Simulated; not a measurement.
# Al₂O₃: a line through an energy map

Aim: follow the energy of Al₂O₃ (R3m, No. 160; 5 atoms in the cell) along one coordinate, strain +e along z and -e/2 along x and y, with the other held at amplitude of mode 4 (231 cm⁻¹) = −0.115 Å.

Program: an electronic-structure code. Level of theory: DFT LDA, scalar-relativistic, plane waves, PAW. These are calculated values, not measurements.

### 1 The structure to begin with

Symmetry: R3m, No. 160, trigonal system. The conventional cell has a = 2.988 Å, b = 2.988 Å, c = 17.153 Å, α = 90.00°, β = 90.00°, γ = 120.00°. Around Al (site symmetry 3m) lie 6 O at 1.95 to 1.97 Å. Al (site symmetry 3m) is surrounded by 5 O at 1.73 to 1.94 Å. O (site symmetry 3m) has 3 Al at 1.73 Å as nearest neighbours. O (site symmetry 3m) is surrounded by 4 Al at 1.91 to 1.97 Å. O (site symmetry 3m) is surrounded by 4 Al at 1.94 to 1.95 Å.

As a file:

```
CELL_PARAMETERS angstrom
1.49417 0.86266 5.71770
-1.49417 0.86266 5.71770
0.00000 -1.72531 5.71770
ATOMIC_POSITIONS crystal
Al 0.80702 0.80702 0.80702
Al 0.30666 0.30666 0.30666
O 0.97186 0.97186 0.97186
O 0.41790 0.41790 0.41790
O 0.19357 0.19357 0.19357
```

It goes back to an entry of the Materials Project, which need not be the stable form.

This cell was relaxed beforehand with the same method: volume 8.84 Å³/atom, gap on the mesh 4.36 eV.

### 2 What is varied

The energy is mapped over a normal mode and a strain (zone-centre modes of the cell shown).

The axes are (1) amplitude of mode 4 (231 cm⁻¹), largest displacement in the unstrained cell: 7 values from −0.173 Å; (2) strain +e along z and -e/2 along x and y: 7 values from −7.00 %.

Nothing else is relaxed (the pattern is fixed in fractional coordinates). Energies count from the relaxed high-symmetry cell. Points are written as (first, second).

The modes come from a phonon run on the reference cell, made beforehand.

Displacement patterns for an amplitude of 1 (Å):

```
atom      x1      y1     z1
 Al1  -0.500   0.866  0.000
 Al2   0.451  -0.781  0.000
  O3   0.423  -0.733  0.000
  O4  -0.141   0.244  0.000
  O5  -0.199   0.345  0.000
```

### 3 Point (−0.115 Å, −7.00 %)

The input, input.yaml:

```yaml
crystal:
  lattice:
    - [1.546462099, 0.8928503091, 5.3174620174]
    - [-1.546462099, 0.8928503091, 5.3174620174]
    - [0.0, -1.7857006183, 5.3174620174]
  atoms:
    - { symbol: Al, position: [0.8070175507, 0.7684341609, 0.8456009405] }
    - { symbol: Al, position: [0.3066577902, 0.3414421274, 0.271873453] }
    - { symbol: O, position: [0.9718568122, 1.004507103, 0.9392065214] }
    - { symbol: O, position: [0.4178961341, 0.4070107854, 0.4287814828] }
    - { symbol: O, position: [0.1935706928, 0.1782126689, 0.2089287167] }
basis:
  ecutwfc: 520.0
kpoints:
  mp_grid: { grid: [9, 9, 9] }
hamiltonian:
  xc: lda
scf:
  occupations: { method: gaussian, width: 0.05 }
output:
  forces: true
  stress: true
  eigenvalues: true
```

Launch:

```sh
> dft run input.yaml --threads 1 --pin off --max-ram 2048MiB --backend cpu --events-out ev --progress --plain --runs-dir out
```

The session goes on with these runs: the other points of the line.

Q: Predict the outcome of this session. Wanted: for each run, strain +e along z and -e/2 along x and y; energy; slope; pressure; largest force on an atom.

**Answer**, as computed:

```
strain +e along z and -e/2 along x and y (%)  step  energy (eV)  slope (eV per %)  pressure (GPa)  band gap on the k-mesh (eV)  largest force on an atom (eV/Å)
                                       −7.00     3        0.464             −0.11             1.1                         3.88                             0.98
                                       −4.67     4        0.256             −0.07             0.1                         4.02                             0.65
                                       −2.33     5        0.129             −0.04            −0.1                         4.16                             0.61
                                        0.00     6        0.083              0.00             0.5                         4.31                             0.62
                                        2.33     7        0.121              0.03             1.8                         4.44                             0.65
                                        4.67     8        0.243              0.07             3.8                         4.55                             0.69
                                        7.00     9        0.453              0.11             6.5                         4.64                             0.73
```

Energies count from the relaxed high-symmetry cell. Slopes come from the forces (and the stress, where the cell changes), not from differences of energies.

**Reading.** The lowest point of the line is at 0.00 %, 0.083 eV from the zero. Energies and slopes round the minimum, fitted together, put the minimum at 0.128 %, with a curvature of about 0.015 eV per %². The highest point computed, at −7.00 %, lies 0.381 eV above the lowest. This is one cut through a surface in two coordinates; the map's lowest point lies off it. With the other coordinates free, the energies away from the reference would be the same or lower.

These are semilocal Kohn-Sham gaps, which aren't the measured quantity. Such gaps usually fall short of the measured ones.

Run times: 9 timed runs behind this (inputs of 5 atoms) needed 14 s to 5.6 min of wall time each (median 14 s), on one thread of Intel Xeon 6975P-C (Granite Rapids). For example: LDA single point (7 runs), 14 to 21 s each; LDA cell relaxation, 26 s. This isn't a like-for-like benchmark. The hosts were shared with other jobs. The program was a development build.
